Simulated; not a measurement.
# H4NCl: input, output and frames of a trajectory

The calculation used DFT PBE+D3(BJ), scalar-relativistic, plane waves, PAW. The runs took a 420 eV cutoff, a shifted (0.0, 0.0, 0.5 steps) 3×3×2 mesh and Fermi–Dirac smearing (0.16 eV). The mesh is coarse. No spin polarisation.

18 atoms, starting at 1.06 times the perfect crystal's volume (space group P-43m, the cell as given, not relaxed at this level); Langevin thermostat and barostat at 1800 K (friction 0.02 fs⁻¹), target pressure 2 GPa; 61 steps of 0.5 fs. The run is short and not equilibrated. The steps keep the starting cell's plane waves.

Self-consistency was reached.

Command:
```bash
dft run input.yaml --threads 4 --pin off --max-ram 5120MiB --backend cpu --events-out ev --progress --plain --runs-dir out
```

Input:
```yaml
crystal:
  lattice:
    - [0.0, -3.8832932457, 3.8832932457]
    - [-3.8832932457, 3.8832932457, 0.0]
    - [-3.8832932457, -3.8832932457, -3.8832932457]
  atoms:
    - { symbol: H, position: [0.1243587867, 0.5621793933, 0.2810896967] }
    - { symbol: H, position: [0.7910254533, 0.8955127267, 0.9477563633] }
    - { symbol: H, position: [0.45769212, 0.22884606, 0.61442303] }
    - { symbol: H, position: [0.4378206067, 0.5621793933, 0.2810896967] }
    - { symbol: H, position: [0.1044872733, 0.8955127267, 0.9477563633] }
    - { symbol: H, position: [0.77115394, 0.22884606, 0.61442303] }
    - { symbol: H, position: [0.4378206067, 0.8756412133, 0.2810896967] }
    - { symbol: H, position: [0.1044872733, 0.2089745467, 0.9477563633] }
    - { symbol: H, position: [0.77115394, 0.54230788, 0.61442303] }
    - { symbol: H, position: [0.6666666667, 0.3333333333, 0.8233975767] }
    - { symbol: H, position: [0.3333333333, 0.6666666667, 0.4900642433] }
    - { symbol: H, position: [0.0, 0.0, 0.15673091] }
    - { symbol: "N", position: [0.6666666667, 0.3333333333, 0.6666666667] }
    - { symbol: "N", position: [0.3333333333, 0.6666666667, 0.3333333333] }
    - { symbol: "N", position: [0.0, 0.0, 0.0] }
    - { symbol: Cl, position: [0.6666666667, 0.3333333333, 0.1666666667] }
    - { symbol: Cl, position: [0.3333333333, 0.6666666667, 0.8333333333] }
    - { symbol: Cl, position: [0.0, 0.0, 0.5] }
basis:
  ecutwfc: 420
kpoints:
  mp_grid: { grid: [3, 3, 2], shift: [0.0, 0.0, 0.5] }
hamiltonian:
  xc: pbe
  dispersion: d3bj
scf:
  occupations: { method: fermi_dirac, width: 0.1551 }
  lower_state_search: "off"
  convergence: { dr2_threshold: 1.0e-07 }
output:
  forces: true
  stress: true
md:
  timestep: 0.5
  n_steps: 61
  ensemble: npt_langevin
  temperature: 1800.0
  initial_velocities: maxwell_boltzmann
  seed: 59824
  friction: 0.02
  pressure: 2.0
```

Output (its end):
```
...
  k-point 1: bands = ["-18.3522", "-17.4443", "-17.0085", "-12.7355", "-12.2535", "-11.2634", "-8.9950", "-7.7390", "-7.4564", "-7.1286", "-6.7815", "-6.3824", "-6.2559", "-5.9081", "-5.0428", "-0.9859", "-0.9475", "-0.6610", "-0.4631", "-0.4005", "-0.2373", "0.4982", "0.5398", "0.6463", "6.0957", "6.7782", "7.1260", "7.4349", "7.9922", "8.1500", "8.7065", "9.1593", "9.3931", "9.7770", "10.1391", "10.3213", "10.5365", "11.0897", "11.3877", "11.7602", "12.0133", "12.5622", "12.7347"]
  k-point 2: bands = ["-18.3520", "-17.4452", "-17.0080", "-12.7364", "-12.2520", "-11.2593", "-9.0094", "-7.7469", "-7.4481", "-7.1421", "-6.7675", "-6.3904", "-6.1326", "-6.0118", "-5.0432", "-1.0530", "-0.9203", "-0.6855", "-0.4233", "-0.3289", "-0.2045", "0.4446", "0.5282", "0.6060", "6.1324", "6.9223", "7.0871", "7.5200", "7.9119", "8.2374", "8.7842", "8.9039", "9.2225", "9.6868", "10.0451", "10.4420", "10.5625", "11.0491", "11.4535", "11.6767", "12.0111", "12.5578", "12.7260"]
  k-point 8: bands = ["-18.3520", "-17.4468", "-17.0115", "-12.7035", "-12.2450", "-11.2774", "-8.9954", "-7.8143", "-7.5487", "-7.0189", "-6.6752", "-6.4331", "-6.3320", "-5.9002", "-5.0165", "-1.1325", "-0.7584", "-0.6586", "-0.4708", "-0.3029", "-0.2128", "0.4247", "0.5182", "0.6156", "6.0562", "6.6346", "7.0156", "7.4169", "7.8069", "8.5477", "8.7219", "8.8706", "9.8260", "9.9649", "10.3162", "10.6034", "10.6900", "10.9600", "11.2666", "11.6540", "11.8853", "12.1347", "12.5451"]
--- MD trajectory: 61 steps, t = 0.0 → 30.5 fs ---
  final state: T = 1205.9 K   F+E_penalty+E_count = -4589.32839007 eV   E_kin = 2.805665 eV
  conserved energy: peak-to-peak 3.684e-2 eV (2.047e-3 eV/atom) over 30.5 fs
  cell: V = 178.0622 Å³ at the end; means of 62 rows, the approach among them: V = 176.5928 Å³, P_inst = 1.5774 GPa
  mean static stress (GPa): xx -0.4682  yy -0.7283  zz -0.1116  yz -0.8116  xz -0.8650  xy 0.9506
  the result is of one more SCF, on plane waves selected at the last cell: its energy does not rank with the rows'
```

Frames along the run (Å, eV/Å; dE is the potential energy from the first frame):

```xyz
18
Lattice="0.000 -3.883 3.883 -3.883 3.883 0.000 -3.883 -3.883 -3.883" Properties=species:S:1:pos:R:3:forces:R:3 pbc="T T T" time_fs=0.00 dE_eV=0.0000 T_K=1700
H    -3.275    0.609   -0.609   -0.251   -0.251    0.251
H    -7.158   -3.275   -0.609   -0.251   -0.251    0.251
H    -3.275   -3.275   -0.609   -0.251   -0.251    0.251
H    -3.275   -0.609    0.609   -0.251    0.251   -0.251
H    -7.158   -0.609   -3.275   -0.251    0.251   -0.251
H    -3.275   -4.492    0.609   -0.251    0.251   -0.251
H    -4.492    0.609    0.609    0.251   -0.251   -0.251
H    -4.492   -3.275   -3.275    0.251   -0.251   -0.251
H    -4.492   -3.275    0.609    0.251   -0.251   -0.251
H    -4.492   -4.492   -0.609    0.244    0.244    0.244
H    -4.492   -0.609   -0.609    0.244    0.244    0.244
H    -0.609   -0.609   -0.609    0.244    0.244    0.244
N    -3.883   -3.883    0.000    0.007    0.007    0.007
N    -3.883    0.000    0.000    0.007    0.007    0.007
N     0.000    0.000    0.000    0.007    0.007    0.007
Cl   -1.942   -1.942    1.942    0.000    0.000    0.000
Cl   -5.825   -1.942   -1.942    0.000    0.000    0.000
Cl   -1.942   -1.942   -1.942    0.000    0.000    0.000
18
Lattice="0.000 -3.883 3.883 -3.883 3.883 0.000 -3.883 -3.883 -3.883" Properties=species:S:1:pos:R:3:forces:R:3 pbc="T T T" time_fs=3.00 dE_eV=1.1916 T_K=1204
H    -3.185    0.661   -0.740   -1.521   -1.231    1.985
H    -7.194   -3.466   -0.625   -0.452    1.138   -0.209
H    -3.372   -3.167   -0.474   -0.008   -0.624    0.294
H    -3.329   -0.642    0.522    1.079   -0.591    0.691
H    -7.167   -0.638   -3.366    0.702   -0.513    1.856
H    -3.217   -4.565    0.643   -1.224    1.098   -1.342
H    -4.484    0.531    0.650    0.339    0.204   -0.562
H    -4.606   -3.379   -3.248    0.220    0.682    0.352
H    -4.528   -3.436    0.691   -0.610    0.075    0.083
H    -4.361   -4.421   -0.629   -2.717   -2.943   -3.252
H    -4.431   -0.555   -0.614   -1.526   -1.138   -1.382
H    -0.622   -0.819   -0.500    0.595    1.900    0.638
N    -3.916   -3.923    0.025    4.747    2.328    4.236
N    -3.872    0.004   -0.024    1.758    2.993   -0.816
N    -0.053   -0.024    0.063   -1.079   -3.032   -2.738
Cl   -1.944   -1.939    1.943   -0.258   -0.257    0.100
Cl   -5.820   -1.911   -1.942   -0.009   -0.207   -0.024
Cl   -1.935   -1.937   -1.962   -0.037    0.118    0.089
18
Lattice="0.000 -3.883 3.883 -3.883 3.883 0.000 -3.883 -3.883 -3.883" Properties=species:S:1:pos:R:3:forces:R:3 pbc="T T T" time_fs=6.00 dE_eV=1.4865 T_K=1455
H    -3.258    0.582   -0.712   -0.180    0.202    1.041
H    -7.233   -3.602   -0.653   -1.470    1.142    0.639
H    -3.463   -3.129   -0.323    0.430    0.329   -0.385
H    -3.357   -0.703    0.461    0.874   -0.257    0.483
H    -7.152   -0.679   -3.360    0.118    0.321    1.954
H    -3.231   -4.555    0.551    0.009    0.000   -0.091
H    -4.521    0.463    0.615    0.362    0.648   -0.241
H    -4.648   -3.442   -3.190   -0.212    1.373    0.801
H    -4.616   -3.607    0.803    0.115   -0.316   -0.956
H    -4.391   -4.601   -0.887    0.706    1.720    3.061
H    -4.461   -0.543   -0.709   -0.234   -0.043    0.109
H    -0.611   -0.901   -0.325   -0.577    1.083   -0.308
N    -3.926   -3.944    0.071   -1.433   -1.910   -1.852
N    -3.863    0.013   -0.051   -0.876   -0.564   -1.297
N    -0.118   -0.069    0.117    2.300   -3.602   -3.193
Cl   -1.955   -1.940    1.959    0.113    0.115    0.074
Cl   -5.808   -1.882   -1.945   -0.103   -0.242   -0.010
Cl   -1.929   -1.941   -1.978    0.058    0.000    0.169
18
Lattice="0.000 -3.884 3.884 -3.884 3.884 0.000 -3.884 -3.884 -3.884" Properties=species:S:1:pos:R:3:forces:R:3 pbc="T T T" time_fs=9.00 dE_eV=2.3182 T_K=1294
H    -3.344    0.555   -0.595    3.517    3.813   -2.928
H    -7.385   -3.620   -0.615   -0.435    1.072   -0.389
H    -3.554   -3.083   -0.150    0.288    0.477   -0.795
H    -3.348   -0.778    0.372    0.010    0.773    0.251
H    -7.134   -0.695   -3.240   -1.086    1.337    0.482
H    -3.243   -4.531    0.488    2.084   -1.594    1.410
H    -4.541    0.442    0.548   -0.275    0.743    0.845
H    -4.661   -3.427   -3.120    0.411    0.599    0.000
H    -4.681   -3.804    0.830   -0.057   -0.143   -0.467
H    -4.353   -4.760   -0.920    0.176    2.156    2.582
H    -4.523   -0.552   -0.800    0.815    0.802    1.067
H    -0.650   -0.902   -0.164   -2.242   -1.926   -1.646
N    -3.947   -3.973    0.114   -2.836   -1.121   -3.155
N    -3.876    0.009   -0.074   -4.206   -6.278    0.921
N    -0.174   -0.118    0.149    3.626   -0.792    1.527
Cl   -1.962   -1.945    1.976    0.435    0.260    0.115
Cl   -5.787   -1.847   -1.937   -0.224   -0.167   -0.020
Cl   -1.920   -1.959   -1.988    0.000   -0.011    0.199
18
Lattice="0.000 -3.885 3.885 -3.885 3.885 0.000 -3.885 -3.885 -3.885" Properties=species:S:1:pos:R:3:forces:R:3 pbc="T T T" time_fs=12.00 dE_eV=1.2829 T_K=1720
H    -3.253    0.749   -0.567   -1.020   -1.715    0.443
H    -7.558   -3.526   -0.548    0.188    0.191   -1.029
H    -3.636   -3.006   -0.026   -0.601   -1.781   -0.526
H    -3.366   -0.814    0.303   -0.144    0.960    0.604
H    -7.211   -0.588   -3.104   -0.578    0.380   -0.383
H    -3.134   -4.597    0.556   -1.499    1.054   -0.117
H    -4.554    0.524    0.541    0.466   -0.720    0.309
H    -4.640   -3.362   -3.070    0.178   -0.715   -0.579
H    -4.789   -4.017    0.772    0.286    0.077    0.172
H    -4.302   -4.735   -0.749    0.551    2.588    1.772
H    -4.534   -0.502   -0.792    0.094    0.397   -0.164
H    -0.808   -0.999   -0.107    0.048    0.997   -0.436
N    -3.978   -4.011    0.129    1.400   -2.077   -1.479
N    -3.916   -0.016   -0.092    0.720    1.205   -1.026
N    -0.229   -0.170    0.186    0.357   -0.500    2.257
Cl   -1.968   -1.949    2.000    0.093   -0.111    0.047
Cl   -5.759   -1.812   -1.929   -0.360   -0.339   -0.012
Cl   -1.915   -1.981   -1.996   -0.180    0.111    0.148
18
Lattice="0.000 -3.889 3.889 -3.889 3.889 0.000 -3.889 -3.889 -3.889" Properties=species:S:1:pos:R:3:forces:R:3 pbc="T T T" time_fs=15.00 dE_eV=2.7242 T_K=1193
H    -3.202    0.772   -0.532   -1.698   -2.244    0.136
H    -7.730   -3.445   -0.513    0.220   -1.398   -0.313
H    -3.703   -3.050    0.046   -0.731   -1.592   -0.707
H    -3.390   -0.804    0.314   -0.389    0.606    0.512
H    -7.319   -0.424   -2.966    0.821   -1.121   -0.451
H    -3.148   -4.619    0.645   -1.773    0.953   -0.536
H    -4.525    0.570    0.519    0.267   -0.738    0.719
H    -4.589   -3.331   -3.064   -1.017   -0.969   -0.284
H    -4.866   -4.197    0.690    0.221    0.641    1.249
H    -4.273   -4.605   -0.505   -2.229   -5.290   -9.047
H    -4.595   -0.416   -0.740   -1.194   -0.913   -2.118
H    -0.979   -1.041   -0.033    1.496    1.782    0.167
N    -4.007   -4.067    0.129    4.995    5.229    9.029
N    -3.949   -0.032   -0.106    3.292    3.560    0.932
N    -0.271   -0.229    0.225   -1.344    2.093    0.548
Cl   -1.966   -1.957    2.022   -0.177   -0.335    0.017
Cl   -5.732   -1.782   -1.918   -0.462   -0.497    0.002
Cl   -1.923   -2.012   -2.005   -0.299    0.234    0.146
18
Lattice="0.000 -3.892 3.892 -3.892 3.892 0.000 -3.892 -3.892 -3.892" Properties=species:S:1:pos:R:3:forces:R:3 pbc="T T T" time_fs=18.50 dE_eV=2.6827 T_K=1348
H    -3.351    0.593   -0.513    2.406    1.971   -2.430
H    -7.974   -3.500   -0.531    0.957   -1.239    0.092
H    -3.827   -3.195    0.072    0.689    4.152   -0.775
H    -3.456   -0.775    0.314    0.565   -1.326    1.003
H    -7.379   -0.344   -2.856    0.552   -1.384   -1.547
H    -3.330   -4.582    0.713    2.110   -1.243    0.593
H    -4.443    0.573    0.533   -0.432   -0.156    1.207
H    -4.655   -3.445   -3.074   -1.954    0.830    0.919
H    -4.831   -4.316    0.711   -1.214    0.496    0.938
H    -4.368   -4.696   -0.790    1.247    1.415    2.124
H    -4.824   -0.404   -0.789    2.169    0.169    0.815
H    -1.026   -0.949    0.040   -0.708   -1.791   -0.221
N    -4.007   -4.114    0.166   -2.636   -4.732   -3.246
N    -3.954   -0.038   -0.117   -4.628   -0.678   -0.306
N    -0.328   -0.284    0.269    1.536    4.046    0.261
Cl   -1.965   -1.976    2.054    0.242   -0.113    0.131
Cl   -5.696   -1.742   -1.902   -0.684   -0.542    0.197
Cl   -1.936   -2.046   -2.019   -0.219    0.125    0.247
18
Lattice="0.000 -3.895 3.895 -3.895 3.895 0.000 -3.895 -3.895 -3.895" Properties=species:S:1:pos:R:3:forces:R:3 pbc="T T T" time_fs=21.50 dE_eV=2.6179 T_K=1234
H    -3.331    0.574   -0.629    0.407   -0.178   -0.475
H    -8.133   -3.627   -0.509    1.766    0.769   -1.732
H    -3.859   -3.137    0.032    0.061   -1.426    0.115
H    -3.514   -0.858    0.364   -0.386    0.787   -0.643
H    -7.402   -0.440   -2.888    0.734   -0.666   -1.019
H    -3.358   -4.673    0.759    1.167   -0.303   -0.363
H    -4.375    0.563    0.614   -0.303   -0.206    0.122
H    -4.847   -3.493   -3.063    0.195   -0.470    0.210
H    -4.893   -4.308    0.777    0.258    0.438   -0.637
H    -4.389   -4.732   -0.943    0.862    1.178    3.572
H    -4.839   -0.386   -0.796    1.760    0.209    1.129
H    -1.047   -0.977    0.067   -0.809   -2.513   -0.207
N    -4.035   -4.171    0.174   -2.019    0.245   -3.230
N    -3.980   -0.044   -0.124   -1.306   -0.477    0.329
N    -0.357   -0.316    0.294   -1.430    3.443    2.241
Cl   -1.962   -2.000    2.085    0.219   -0.098    0.129
Cl   -5.666   -1.710   -1.891   -1.048   -0.938    0.179
Cl   -1.947   -2.059   -2.027   -0.129    0.206    0.281
18
Lattice="0.000 -3.897 3.897 -3.897 3.897 0.000 -3.897 -3.897 -3.897" Properties=species:S:1:pos:R:3:forces:R:3 pbc="T T T" time_fs=24.50 dE_eV=2.2521 T_K=1546
H    -3.244    0.552   -0.774   -1.742   -1.397    1.488
H    -8.098   -3.761   -0.573    0.941   -0.022    0.287
H    -3.891   -3.199    0.026    0.310   -1.023    0.117
H    -3.585   -0.897    0.331   -0.182    0.753   -0.644
H    -7.351   -0.621   -2.960   -0.427    0.261   -0.789
H    -3.314   -4.843    0.723   -1.133    1.440   -1.282
H    -4.329    0.555    0.710   -0.088   -0.883   -1.728
H    -5.026   -3.555   -3.005    2.281   -1.073   -0.701
H    -4.971   -4.302    0.758    0.866    0.051   -0.710
H    -4.317   -4.650   -0.801    0.236    0.275    1.264
H    -4.757   -0.397   -0.747   -1.217   -0.261   -0.559
H    -1.132   -1.185    0.100    2.383    1.697    0.556
N    -4.094   -4.219    0.148    0.776   -0.302    0.168
N    -4.027   -0.059   -0.139    3.672    2.364    2.011
N    -0.387   -0.333    0.343   -4.660   -0.300    0.193
Cl   -1.958   -2.021    2.107   -0.378   -0.618    0.063
Cl   -5.642   -1.695   -1.888   -1.415   -1.317    0.120
Cl   -1.958   -2.073   -2.037   -0.222    0.352    0.145
18
Lattice="0.000 -3.899 3.899 -3.899 3.899 0.000 -3.899 -3.899 -3.899" Properties=species:S:1:pos:R:3:forces:R:3 pbc="T T T" time_fs=27.50 dE_eV=2.6918 T_K=1415
H    -3.317    0.428   -0.773   -0.890   -0.149    1.039
H    -7.992   -3.923   -0.627   -0.677   -0.130    2.451
H    -3.907   -3.311    0.018    1.182    1.566   -0.041
H    -3.652   -0.914    0.224    0.348   -0.318    0.144
H    -7.322   -0.773   -3.081   -1.141    1.225    0.258
H    -3.358   -4.959    0.524   -1.026    1.757    0.237
H    -4.386    0.465    0.690   -0.212    0.090   -0.816
H    -5.008   -3.656   -2.968    0.924    0.336    0.090
H    -4.953   -4.278    0.683   -1.924   -0.483    1.264
H    -4.255   -4.619   -0.700   -1.667   -2.749   -6.619
H    -4.780   -0.400   -0.789   -1.451   -0.203   -0.600
H    -1.014   -1.323    0.197    1.058    2.582    0.400
N    -4.149   -4.262    0.125    4.600    0.605    4.678
N    -4.070   -0.064   -0.157    2.731    1.106    0.951
N    -0.436   -0.351    0.401    0.361   -3.418   -3.599
Cl   -1.958   -2.040    2.118   -0.473   -0.646    0.027
Cl   -5.628   -1.695   -1.883   -1.576   -1.436    0.132
Cl   -1.973   -2.087   -2.044   -0.166    0.262    0.003
18
Lattice="0.000 -3.901 3.901 -3.901 3.901 0.000 -3.901 -3.901 -3.901" Properties=species:S:1:pos:R:3:forces:R:3 pbc="T T T" time_fs=30.50 dE_eV=3.7513 T_K=1206
H    -3.455    0.305   -0.727    3.628    3.187   -2.693
H    -7.944   -4.088   -0.575   -1.548    1.052    1.527
H    -3.828   -3.319   -0.077    0.090   -0.965    0.356
H    -3.662   -0.967    0.125   -0.334    0.197    0.246
H    -7.334   -0.770   -3.158   -0.191    1.414    1.289
H    -3.479   -4.943    0.307    2.467   -1.555    2.276
H    -4.464    0.396    0.645   -0.187    0.765    0.455
H    -4.898   -3.755   -2.857   -1.718    2.748    1.892
H    -5.030   -4.293    0.667   -0.077   -0.287    0.210
H    -4.295   -4.788   -0.966   -1.001    1.457    2.890
H    -4.922   -0.400   -0.897    1.120    0.357    1.418
H    -0.783   -1.301    0.353   -2.586   -2.174   -0.359
N    -4.169   -4.292    0.120   -0.473    2.151   -6.232
N    -4.099   -0.074   -0.170   -3.667   -4.188    1.356
N    -0.481   -0.380    0.436    6.549   -2.434   -5.057
Cl   -1.966   -2.054    2.114   -0.315   -0.445    0.107
Cl   -5.623   -1.701   -1.895   -1.700   -1.391    0.190
Cl   -1.993   -2.110   -2.043   -0.058    0.111    0.130
```

Wall-clock times with 18 atoms in the input: PBE+D3(BJ) single point, 1.8 s; PBE+D3(BJ) dynamics run, 99 s. They ran on 4 threads (processor not recorded). This isn't a like-for-like benchmark. The program was a development build.
